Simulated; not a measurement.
The system is TaN.

```
CELL_PARAMETERS angstrom
0.00000 2.21132 2.21132
2.21132 0.00000 2.21132
2.21132 2.21132 0.00000
ATOMIC_POSITIONS crystal
Ta 0.50000 0.50000 0.50000
N 0.00000 0.00000 0.00000
```

The cell comes from a database or a generator and needn't be the stable form of this composition.

Base run:

| Property | Result |
| --- | --- |
| Program | unnamed code |
| Functional | r2SCAN |
| Potentials or basis | all-electron LAPW, scalar-relativistic |
| Cutoff | 355 eV (chosen from the basis error) |
| Basis error allowed | 0.001 eV/atom |
| k mesh | 10 × 10 × 10 |
| Occupations | fermi-dirac, width 0.05 eV |
| Spin | no spin polarisation |

Its results: pressure -6.1 GPa.

Problem. The run is repeated on the same cell with these changes: functional from r2SCAN to LDA. What comes out?

Solution. Pressure -17.1 GPa.

Wall time of the runs with 2 atoms in the input: LDA band structure, 15 s on one thread of Arm Neoverse V2; r2SCAN band structure, 21 s on one thread of Arm Neoverse V1. Each time covers all that its run computed. The hosts were shared, and the program was a development build.
